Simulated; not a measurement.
Starting structure of a cell relaxation (symmetry kept):

```xyz
12
Lattice="-5.1085 3.9790 2.4783 5.1085 -3.9790 2.4783 5.1085 3.9790 -2.4783" Properties=species:S:1:pos:R:3 pbc="T T T"
Si    1.0404    2.8378    2.4782
Si    4.0681    1.1412    0.0000
Si    4.0681    2.8378    2.4783
Si    1.0404    1.1412    0.0000
O     0.8105    1.5167    3.3941
O     4.2980    2.4623    0.9158
O    -0.8105    5.4956    0.9158
O     0.8105    2.4623    0.9158
O     2.5543    3.3784    2.6843
O     2.5543    0.6006    0.2060
O     5.1085    0.0000    0.4674
O     0.0000    0.0000    0.4674
```

These are results of DFT LDA, scalar-relativistic, plane waves, PAW, not measurements.

Plane waves to 420 eV, a k mesh through Γ of 6×6×6 on the computed 12-atom cell and Gaussian smearing (0.02 eV); no spin polarisation.

Q: What does it relax to?

A: The volume rises by 0.92 Å³/atom to 17.71 Å³/atom, and the energy falls by 9.8 meV/atom. Final structure:
```xyz
12
Lattice="-4.8916 4.2679 2.5451 4.8916 -4.2679 2.5451 4.8916 4.2679 -2.5451" Properties=species:S:1:pos:R:3 pbc="T T T"
Si    0.8947    2.9824    2.5469
Si    3.9969    1.2855    0.0018
Si    3.9969    2.9824    2.5469
Si    0.8947    1.2855    0.0018
O     0.5615    1.8246    3.6148
O     4.3301    2.4433    1.0697
O    -0.5615    6.0925    1.0697
O     0.5615    2.4433    1.0697
O     2.4458    3.3976    2.6619
O     2.4458    0.8702    0.1168
O     4.8916    0.0000    0.3128
O     0.0000    0.0000    0.3128
```

This form isn't the usual stable structure of the compound.

A run of the LDA cell relaxation behind this (12 atoms in its input) needed 7.8 min of wall time on 2 threads of virtual AMD Turin (Zen 5), with a peak memory of 0.68 GiB. Command: `dft run input.yaml --threads 2 --pin off --max-ram 5120MiB --backend cpu --events-out ev --progress --plain --runs-dir out`. The host was shared, so the time is rough. The program was a development build.
